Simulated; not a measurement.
NiTe$_{2}$ under strain

The calculation used DFT PBE+D3(BJ), scalar-relativistic, plane waves, PAW. (420 eV cutoff, 12×12×8 k-mesh, Gaussian smearing of 0.10 eV, no spin polarisation)

The relaxed crystal:

```
CELL_PARAMETERS angstrom
3.84083 0.00000 0.00000
-1.92042 3.32626 0.00000
0.00000 0.00000 5.11684
ATOMIC_POSITIONS crystal
Ni 0.00000 0.00000 0.00000
Te 0.33333 0.66667 0.25618
Te 0.66667 0.33333 0.74382
```

Deformation: c alone is stretched, the rest of the cell is held and the atoms relax, all within the symmetry that the strain leaves. Energies are extrapolated to zero smearing. Stress is positive in compression, on the Cartesian axes of the cell above.

```tsv
strain (%)	ΔE (meV/atom)	a (Å)	b (Å)	c (Å)	σxx (GPa)	σyy (GPa)	σzz (GPa)
-4.5	13.3	3.841	3.841	4.887	2.58	2.58	4.83
-3.0	5.5	3.841	3.841	4.963	1.59	1.59	2.97
-1.5	1.2	3.841	3.841	5.040	0.73	0.73	1.36
+0.0	0.0	3.841	3.841	5.117	0.01	0.01	0.00
+1.5	1.2	3.841	3.841	5.194	-0.58	-0.58	-1.11
+3.0	4.5	3.841	3.841	5.270	-1.07	-1.07	-2.05
+4.5	9.5	3.841	3.841	5.347	-1.49	-1.49	-2.83
```

Wall time of the runs with 3 atoms in the input, where recorded: PBE+D3(BJ) single point, 10 s; PBE+D3(BJ) relaxation (6 runs), 28 to 37 s each. They ran on one thread (processor not recorded). The times give a sense of scale, and aren't a controlled comparison. The program was a development build.
